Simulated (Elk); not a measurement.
# CaS: TB-mBJ and further runs, part 2 of 3

Aim: an all-electron ground state, then a pass on a fine mesh and the responses that follow from it, each started from the saved state. Runs: TB-mBJ in place of LDA (Elk); TB-mBJ, volume scaled by 0.98 (Elk); TB-mBJ, volume scaled by 1.02 (Elk); TB-mBJ with c typed as 1.1 (Elk).

Elk 11.2.3, locally patched; DFT TB-mBJ; atomic units in input and logs.

### 7 TB-mBJ, volume scaled by 0.98, ground state, Elk

The COD entry's cell or inner coordinates are ideal or old and differ from later refinements, so a difference from it is no clean test against experiment.

elk.in

```
tasks
  0

xctype
  100 208 12

rgkmax
  7.5

gmaxvr
  14.0

lmaxapw
  9

lmaxo
  7

lmaxi
  2

nrmtscf
  1.5

lradstp
  4

nempty
  5

epspot
  0.6

epsengy
  1e-07

maxscl
  120

swidth
  0.001

mixtype
  1

beta0
  0.15

sppath
  './'

avec
  0.00000000000 5.33643329678 5.33643329678
  5.33643329678 0.00000000000 5.33643329678
  5.33643329678 5.33643329678 0.00000000000

atoms
  2
  'Ca.in'
  1
  0.000000000000 0.000000000000 0.000000000000   0.000 0.000 0.000
  'S.in'
  1
  0.500000000000 0.500000000000 0.500000000000   0.000 0.000 0.000

ngridk
  8 8 8
```

Started as:

```sh
OMP_NUM_THREADS=1 elk
```

The terminal shows:

```text
┌─────────────────────────────────┐
│ Elk code version 11.2.3 started │
└─────────────────────────────────┘

Info(readinput): the functional depends on the density's gradient
 twice the muffin-tin radial points are taken where nrmtscf is not given

┌──────────────────┐
│ Current task : 0 │
└──────────────────┘

┌──────────────────┐
│ Elk code stopped │
└──────────────────┘
```

INFO.OUT:

```text
┌─────────────────────────┐
│ Elk code version 11.2.3 │
└─────────────────────────┘

All units are atomic (Hartree, Bohr, etc.)

┌─────────────────────────────────────────────────┐
│ Ground-state run starting from atomic densities │
└─────────────────────────────────────────────────┘

Lattice vectors :
   0.000000000       5.336433297       5.336433297
   5.336433297       0.000000000       5.336433297
   5.336433297       5.336433297       0.000000000

Reciprocal lattice vectors :
 -0.5887064410      0.5887064410      0.5887064410
  0.5887064410     -0.5887064410      0.5887064410
  0.5887064410      0.5887064410     -0.5887064410

Unit cell volume      :    303.9367754
Brillouin zone volume :   0.8161243835

Muffin-tin inner radius fraction :   0.1000000000E-01

Nuclei treated as point charges

Species : 1 (Ca)
 parameters loaded from : Ca.in
 name : calcium
 nuclear charge    :   -20.00000000
 electronic charge :    20.00000000
 atomic mass :    73057.72475
 muffin-tin radius :    2.400000000
 number of radial points in muffin-tin :    749
 inner part over the whole radius :   0.9308638055E-02
 number on inner part of muffin-tin    :    529
 approximate nuclear radius :   0.6614485811E-04
 number of mesh points to nuclear radius :    255
 atomic positions (lattice), magnetic fields (Cartesian) :
  1 :   0.00000000  0.00000000  0.00000000    0.00000000  0.00000000  0.00000000

Species : 2 (S)
 parameters loaded from : S.in
 name : sulphur
 nuclear charge    :   -16.00000000
 electronic charge :    16.00000000
 atomic mass :    58450.91931
 muffin-tin radius :    2.200000000
 number of radial points in muffin-tin :    597
 inner part over the whole radius :   0.9686679826E-02
 number on inner part of muffin-tin    :    421
 approximate nuclear radius :   0.6195814986E-04
 number of mesh points to nuclear radius :    199
 atomic positions (lattice), magnetic fields (Cartesian) :
  1 :   0.50000000  0.50000000  0.50000000    0.00000000  0.00000000  0.00000000

Total number of atoms per unit cell :    2
Total muffin-tin volume :    102.5080739
 ratio of muffin-tin to unit cell volume :   0.3372677550

Spin treatment :
 spin-unpolarised

Number of Bravais lattice symmetries :   48
Number of crystal symmetries         :   48
Crystal has inversion symmetry
Real symmetric eigensolver will be used

k-point grid :      8     8     8
k-point offset :    0.000000000       0.000000000       0.000000000
k-point set is reduced with full crystal symmetry group
Total number of k-points :       29

Muffin-tin radius times maximum |G+k| :    7.500000000
 using average radius
Maximum |G+k| for APW functions       :    3.260869565
Maximum (1/2)|G+k|²                   :    5.316635161
Maximum |G| for potential and density :    14.00000000
Constant for pseudocharge density :    8
 order of it for each species :   15  15
 order of it for pair densities of each species (exact exchange by exxq0 0: 16) :   12  10
Radial integration step length :    4

G-vector grid sizes :     35    35    35
Number of G-vectors :    14163

Maximum angular momentum used for
 APW functions            :    9
 outer part of muffin-tin :    7
 inner part of muffin-tin :    2

Total nuclear charge    :   -36.00000000
Total core charge       :    20.00000000
Total valence charge    :    16.00000000
Total excess charge     :    0.000000000
Total electronic charge :    36.00000000

Effective Wigner radius, rₛ :    1.263176528

Number of empty states         :     10
Total number of valence states :     19
Total number of core states    :     20

Third-order local-orbitals added for an l without core states : T
Total number of local-orbitals :     33

Using Libxc version 7.0.0
Exchange-correlation functional :    100   208    12
 mgga_x_tb09; lda_c_pw
 gradient requirement :    6
 meta-GGA
 potential-only functional

Smearing type :    3
 Fermi-Dirac
Smearing width :   0.1000000000E-02
Effective electronic temperature (K) :    315.7750248

Mixing type :    1
 Adaptive linear mixing

Kohn-Sham potential initialised from atomic data

┌──────────────────────────────┐
│ Self-consistent loop started │
└──────────────────────────────┘

┌─────────────────┐
│ Loop number : 1 │
└─────────────────┘

Energies :
 Fermi                       :    -0.38718689954602
 sum of occupied eigenvalues :     -682.11180686912
 electron kinetic            :      1110.4879577885
 core electron kinetic       :      1038.9271209422
 Coulomb                     :     -2151.1094090493
 Coulomb potential           :     -1642.6248368806
 nuclear-nuclear             :     -173.57560568367
 electron-nuclear            :     -2316.5528630854
 Hartree                     :      339.01905971976
 Madelung                    :     -1329.7969906090
 xc potential                :     -149.97492777694
 exchange                    :      0.0000000000000
 correlation                 :      0.0000000000000
 electron entropic           :    -0.20537947477643E-11
 total energy                :     -1040.6214512609

Density of states at Fermi energy :   0.1000044375E-06
 (states/Hartree/unit cell)

Estimated indirect band gap :   0.8674543541E-01
 from k-point 1 to k-point 21
Estimated direct band gap   :   0.9392885706E-01
 at k-point 1

Charges :
 core                        :    20.00000000
 valence                     :    16.00000000
 interstitial                :    1.677149926
 muffin-tins (core leakage)
  species : 1 (Ca)
   atom 1                    :    18.34884938     ( -0.7444886219E-06)
  species : 2 (S)
   atom 1                    :    15.97400069     (  0.1655883229E-04)
 total in muffin-tins        :    34.32285007
 total calculated charge     :    35.99987193
 total charge                :    36.00000000
 error                       :   0.1280662508E-03

Tran-Blaha '09 constant c :    1.407615813

[... loops left out ...]

┌──────────────────┐
│ Loop number : 19 │
└──────────────────┘

Energies :
 Fermi                       :     0.15735541001630
 sum of occupied eigenvalues :     -622.45457266472
 electron kinetic            :      1090.0608522299
 core electron kinetic       :      1033.8108246519
 Coulomb                     :     -2107.7101027580
 Coulomb potential           :     -1627.9821470429
 nuclear-nuclear             :     -173.57560568367
 electron-nuclear            :     -2244.2099801295
 Hartree                     :      310.07548305520
 Madelung                    :     -1293.7190292365
 xc potential                :     -84.533277851779
 exchange                    :      0.0000000000000
 correlation                 :      0.0000000000000
 electron entropic           :    -0.19653502102759E-11
 total energy                :     -1017.6492505280

Density of states at Fermi energy :   0.1000012435E-06
 (states/Hartree/unit cell)

Estimated indirect band gap :   0.1203520234
 from k-point 1 to k-point 21
Estimated direct band gap   :   0.1475894815
 at k-point 21

Charges :
 core                        :    20.00000000
 valence                     :    16.00000000
 interstitial                :    3.115648217
 muffin-tins (core leakage)
  species : 1 (Ca)
   atom 1                    :    18.16800562     ( -0.7313719212E-06)
  species : 2 (S)
   atom 1                    :    14.71634616     (  0.6426192706E-04)
 total in muffin-tins        :    32.88435178
 total calculated charge     :    35.99964859
 total charge                :    36.00000000
 error                       :   0.3514057825E-03

Tran-Blaha '09 constant c :    1.263019874

┌──────────────────────────────┐
│ Self-consistent loop stopped │
└──────────────────────────────┘

Wrote STATE.OUT
```


Gap on this mesh: 3.275 eV, least direct gap 4.016 eV.

The TB-mBJ parameter c is 1.263.

### 8 TB-mBJ, volume scaled by 1.02, ground state, Elk

elk.in, as its differences from that of step 7:

```diff
@@ -52,5 +52,5 @@
 avec
-  0.00000000000 5.33643329678 5.33643329678
-  5.33643329678 0.00000000000 5.33643329678
-  5.33643329678 5.33643329678 0.00000000000
+  0.00000000000 5.40807182229 5.40807182229
+  5.40807182229 0.00000000000 5.40807182229
+  5.40807182229 5.40807182229 0.00000000000
```

Started as:

```sh
OMP_NUM_THREADS=1 elk
```

The terminal shows:

```text
┌─────────────────────────────────┐
│ Elk code version 11.2.3 started │
└─────────────────────────────────┘

Info(readinput): the functional depends on the density's gradient
 twice the muffin-tin radial points are taken where nrmtscf is not given

┌──────────────────┐
│ Current task : 0 │
└──────────────────┘

┌──────────────────┐
│ Elk code stopped │
└──────────────────┘
```

INFO.OUT:

```text
┌─────────────────────────┐
│ Elk code version 11.2.3 │
└─────────────────────────┘

All units are atomic (Hartree, Bohr, etc.)

┌─────────────────────────────────────────────────┐
│ Ground-state run starting from atomic densities │
└─────────────────────────────────────────────────┘

Lattice vectors :
   0.000000000       5.408071822       5.408071822
   5.408071822       0.000000000       5.408071822
   5.408071822       5.408071822       0.000000000

Reciprocal lattice vectors :
 -0.5809080864      0.5809080864      0.5809080864
  0.5809080864     -0.5809080864      0.5809080864
  0.5809080864      0.5809080864     -0.5809080864

Unit cell volume      :    316.3423581
Brillouin zone volume :   0.7841195057

Muffin-tin inner radius fraction :   0.1000000000E-01

Nuclei treated as point charges

Species : 1 (Ca)
 parameters loaded from : Ca.in
 name : calcium
 nuclear charge    :   -20.00000000
 electronic charge :    20.00000000
 atomic mass :    73057.72475
 muffin-tin radius :    2.400000000
 number of radial points in muffin-tin :    749
 inner part over the whole radius :   0.9308638055E-02
 number on inner part of muffin-tin    :    529
 approximate nuclear radius :   0.6614485811E-04
 number of mesh points to nuclear radius :    255
 atomic positions (lattice), magnetic fields (Cartesian) :
  1 :   0.00000000  0.00000000  0.00000000    0.00000000  0.00000000  0.00000000

Species : 2 (S)
 parameters loaded from : S.in
 name : sulphur
 nuclear charge    :   -16.00000000
 electronic charge :    16.00000000
 atomic mass :    58450.91931
 muffin-tin radius :    2.200000000
 number of radial points in muffin-tin :    597
 inner part over the whole radius :   0.9686679826E-02
 number on inner part of muffin-tin    :    421
 approximate nuclear radius :   0.6195814986E-04
 number of mesh points to nuclear radius :    199
 atomic positions (lattice), magnetic fields (Cartesian) :
  1 :   0.50000000  0.50000000  0.50000000    0.00000000  0.00000000  0.00000000

Total number of atoms per unit cell :    2
Total muffin-tin volume :    102.5080739
 ratio of muffin-tin to unit cell volume :   0.3240415685

Spin treatment :
 spin-unpolarised

Number of Bravais lattice symmetries :   48
Number of crystal symmetries         :   48
Crystal has inversion symmetry
Real symmetric eigensolver will be used

k-point grid :      8     8     8
k-point offset :    0.000000000       0.000000000       0.000000000
k-point set is reduced with full crystal symmetry group
Total number of k-points :       29

Muffin-tin radius times maximum |G+k| :    7.500000000
 using average radius
Maximum |G+k| for APW functions       :    3.260869565
Maximum (1/2)|G+k|²                   :    5.316635161
Maximum |G| for potential and density :    14.00000000
Constant for pseudocharge density :    8
 order of it for each species :   15  15
 order of it for pair densities of each species (exact exchange by exxq0 0: 16) :   12  10
Radial integration step length :    4

G-vector grid sizes :     35    35    35
Number of G-vectors :    14649

Maximum angular momentum used for
 APW functions            :    9
 outer part of muffin-tin :    7
 inner part of muffin-tin :    2

Total nuclear charge    :   -36.00000000
Total core charge       :    20.00000000
Total valence charge    :    16.00000000
Total excess charge     :    0.000000000
Total electronic charge :    36.00000000

Effective Wigner radius, rₛ :    1.280133941

Number of empty states         :     10
Total number of valence states :     19
Total number of core states    :     20

Third-order local-orbitals added for an l without core states : T
Total number of local-orbitals :     33

Using Libxc version 7.0.0
Exchange-correlation functional :    100   208    12
 mgga_x_tb09; lda_c_pw
 gradient requirement :    6
 meta-GGA
 potential-only functional

Smearing type :    3
 Fermi-Dirac
Smearing width :   0.1000000000E-02
Effective electronic temperature (K) :    315.7750248

Mixing type :    1
 Adaptive linear mixing

Kohn-Sham potential initialised from atomic data

┌──────────────────────────────┐
│ Self-consistent loop started │
└──────────────────────────────┘

┌─────────────────┐
│ Loop number : 1 │
└─────────────────┘

Energies :
 Fermi                       :    -0.38801582377583
 sum of occupied eigenvalues :     -681.64981713054
 electron kinetic            :      1110.1040310670
 core electron kinetic       :      1038.6311117849
 Coulomb                     :     -2150.4534098181
 Coulomb potential           :     -1642.5740837648
 nuclear-nuclear             :     -171.27632028149
 electron-nuclear            :     -2319.7375174037
 Hartree                     :      340.56042786717
 Madelung                    :     -1329.1663679357
 xc potential                :     -149.17976443275
 exchange                    :      0.0000000000000
 correlation                 :      0.0000000000000
 electron entropic           :    -0.20739079167370E-11
 total energy                :     -1040.3493787511

Density of states at Fermi energy :   0.1000043148E-06
 (states/Hartree/unit cell)

Estimated indirect band gap :   0.8672832956E-01
 from k-point 1 to k-point 21
Estimated direct band gap   :   0.9294339370E-01
 at k-point 1

Charges :
 core                        :    20.00000000
 valence                     :    16.00000000
 interstitial                :    1.695976032
 muffin-tins (core leakage)
  species : 1 (Ca)
   atom 1                    :    18.31548328     ( -0.7444084371E-06)
  species : 2 (S)
   atom 1                    :    15.98854069     (  0.1682318962E-04)
 total in muffin-tins        :    34.30402397
 total calculated charge     :    35.99992537
 total charge                :    36.00000000
 error                       :   0.7463127390E-04

Tran-Blaha '09 constant c :    1.406467541

[... loops left out ...]

┌──────────────────┐
│ Loop number : 22 │
└──────────────────┘

Energies :
 Fermi                       :     0.14549461267282
 sum of occupied eigenvalues :     -622.97553890612
 electron kinetic            :      1089.9549933536
 core electron kinetic       :      1033.7866842443
 Coulomb                     :     -2107.6238952695
 Coulomb potential           :     -1628.4186714559
 nuclear-nuclear             :     -171.27632028149
 electron-nuclear            :     -2248.0493148783
 Hartree                     :      311.70173989022
 Madelung                    :     -1293.4145595416
 xc potential                :     -84.511860803766
 exchange                    :      0.0000000000000
 correlation                 :      0.0000000000000
 electron entropic           :    -0.19689945518594E-11
 total energy                :     -1017.6689019160

Density of states at Fermi energy :   0.1000002299E-06
 (states/Hartree/unit cell)

Estimated indirect band gap :   0.1235711773
 from k-point 1 to k-point 21
Estimated direct band gap   :   0.1497703131
 at k-point 21

Charges :
 core                        :    20.00000000
 valence                     :    16.00000000
 interstitial                :    3.164536820
 muffin-tins (core leakage)
  species : 1 (Ca)
   atom 1                    :    18.14267403     ( -0.7314150476E-06)
  species : 2 (S)
   atom 1                    :    14.69278915     (  0.6395418400E-04)
 total in muffin-tins        :    32.83546318
 total calculated charge     :    35.99968611
 total charge                :    36.00000000
 error                       :   0.3138883963E-03

Tran-Blaha '09 constant c :    1.260972437

┌──────────────────────────────┐
│ Self-consistent loop stopped │
└──────────────────────────────┘

Wrote STATE.OUT
```


Gap on this mesh: 3.363 eV, least direct gap 4.075 eV.

The TB-mBJ parameter c is 1.261.

(Part 2 of 3 ends here.)

Cost: 19 timed runs behind this (inputs of 2 atoms) needed 1.7 s to 12 min of wall time each (median 16 s), on one thread of Intel Xeon Platinum 8488C (Sapphire Rapids). The hosts were shared, so the times are rough.
